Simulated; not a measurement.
# A run on Ta$_{2}$Si that went wrong

Intended: Ta$_{2}$Si, r2SCAN, plane waves and PAW. The input:

```yaml
crystal:
  lattice:
    - [-3.0877629443, 3.0877629443, 2.5236412193]
    - [3.0877629443, -3.0877629443, 2.5236412193]
    - [3.0877629443, 3.0877629443, -2.5236412193]
  atoms:
    - { symbol: Ta, position: [2.0775, 1.0103, 2.5236] }
    - { symbol: Ta, position: [-1.0103, 2.0775, 2.5236] }
    - { symbol: Ta, position: [1.0103, 2.0775, 0.0] }
    - { symbol: Ta, position: [4.098, 1.0103, 0.0] }
    - { symbol: Si, position: [0.0, 0.0, 1.2618] }
    - { symbol: Si, position: [0.0, 0.0, 3.7855] }
basis:
  ecutwfc: 500
kpoints:
  mp_grid: { grid: [6, 6, 6] }
hamiltonian:
  xc: r2scan
scf:
  occupations: { method: gaussian, width: 0.1 }
  max_iter: 51
output:
  forces: true
  stress: true
  eigenvalues: true
```

Command:

```bash
dft run input.yaml --threads 1 --pin off --max-ram 2560MiB --backend cpu --events-out ev --progress --plain --runs-dir out
```

Output, shortened (HF is the Harris–Foulkes energy, dr2 the density residual in eV):

```text
Pseudopotential: Ta, paw, valence charge 13, recommended cutoff 500 eV (meta_gga)
Pseudopotential: Si, paw, valence charge 4, recommended cutoff 500 eV (meta_gga)
Crystal: 6 atoms, lattice volume = 96.244 Å³
Basis set: ecut = 500 eV, 2473 PW (Γ), exchange–correlation on 160×160×160 points (64 copies of the dense FFT grid, shifted against one another)
Bands: 36, of which v1, the nominal top of the filled ones, is band 30 counted from 1 (29 counted from 0)
Symmetry: 1 space group operations
Space group: P1 (ITA 1), of the structure as read, at distance tolerance 4.6e-5 Å
k-points: 112 of 216 (time reversal used)
PAW frozen core: Ta, regenerated for the run's functional (the file was generated under x = pbe(κ = 0.804, μ = 0.2195), c = pbe(β = 0.0667))
PAW frozen core: Si, regenerated for the run's functional (the file was generated under x = pbe(κ = 0.804, μ = 0.2195), c = pbe(β = 0.0667))
Initial density: superposition of atomic densities, corrected by the library's trained network
SCF iter   1: HF=-94882.005960 eV  Δρ=7.22e0  dr2=8.06e4  dr2_τ=1.30e4
SCF iter   2: HF=-48097.003542 eV  Δρ=3.54e0  dr2=1.43e4  dr2_τ=1.24e6
SCF iter   3: HF=-40306.667078 eV  Δρ=1.60e0  dr2=4.53e3  dr2_τ=9.04e4
SCF iter   4: HF=-39038.407673 eV  Δρ=8.03e-1  dr2=1.26e3  dr2_τ=6.69e3
   ...
SCF iter  13: HF=-38679.459581 eV  Δρ=4.00e-5  dr2=1.06e-6  dr2_τ=3.35e-7
SCF iter  14: HF=-38679.459583 eV  Δρ=1.40e-5  dr2=3.41e-7  dr2_τ=1.26e-7
SCF iter  15: F=-38679.459583 eV  HF=-38679.459583 eV  Δρ=6.70e-6  dr2=6.93e-8  dr2_τ=3.99e-8
SCF 1 converged in 15 iterations: F = -38679.459583 eV  dr2 = 6.93e-8
SCF converged after 15 iterations
Free energy (F): -38679.459583 eV
E sigma→0 (E₀):  -38679.455009 eV
Entropy (-TS):   -0.009148 eV (-1.525 meV/atom)
Fermi energy:    16.371184 eV
--- Forces (eV/Å), atoms counted from 1 ---
  atom   1  Ta -2857.12866625  2972.82656241   299.04220862
  atom   2  Ta  2961.36720465 -2875.34757543  -327.67907134
  atom   3  Ta  3146.14451699 -2781.18529759  -379.53891209
  atom   4  Ta -2809.07539479  3146.38993983   264.96962005
  atom   5  Si  -106.82142029  -105.51979763    25.49790650
  atom   6  Si  -334.48591279  -357.16359418   117.70809985
--- Stress (GPa, compression-positive) ---
     5548.190999   -3801.219728   -1049.812746
    -3801.219917    5603.121988     -45.642818
    -1049.812644     -45.643209     445.446872
  P = ⅓ Tr σ = 3865.5866 GPa (38655.866 kbar)
```

Task: What is the cause?
A. Two atoms' positions swapped
B. Cartesian positions typed as fractional ones
C. A key that the program doesn't know
D. Lattice vectors converted from bohr twice
E. An atom left out of the cell, with fixed occupations

Result: B. The positions, taken modulo the cell, no longer form the crystal. The cure is fractional positions.

Mended input, as a difference (which also takes the mesh and iteration limit of the reference run):

```diff
 crystal:
   atoms:
-    - { symbol: Ta, position: [2.0775, 1.0103, 2.5236] }
-    - { symbol: Ta, position: [-1.0103, 2.0775, 2.5236] }
-    - { symbol: Ta, position: [1.0103, 2.0775, 0.0] }
-    - { symbol: Ta, position: [4.098, 1.0103, 0.0] }
-    - { symbol: Si, position: [0.0, 0.0, 1.2618] }
-    - { symbol: Si, position: [0.0, 0.0, 3.7855] }
+    - { symbol: Ta, position: [0.66359321, 0.83640679, 0.5] }
+    - { symbol: Ta, position: [0.83640679, 0.33640679, 0.17281358] }
+    - { symbol: Ta, position: [0.33640679, 0.16359321, 0.5] }
+    - { symbol: Ta, position: [0.16359321, 0.66359321, 0.82718642] }
+    - { symbol: Si, position: [0.25, 0.25, 0.0] }
+    - { symbol: Si, position: [0.75, 0.75, 0.0] }
 kpoints:
-  mp_grid: { grid: [6, 6, 6] }
+  mp_grid: { grid: [10, 10, 10] }
 scf:
-  max_iter: 51
```

With the mended input the run converges and gives a pressure of -0.46 GPa, no gap. The faulty run's energy lay 397 eV per atom higher.

Time of the mended run: 44 s on 1 thread of AMD EPYC 7R43 64-Core Processor (Zen 3) (shared host), peak memory 0.88 GiB.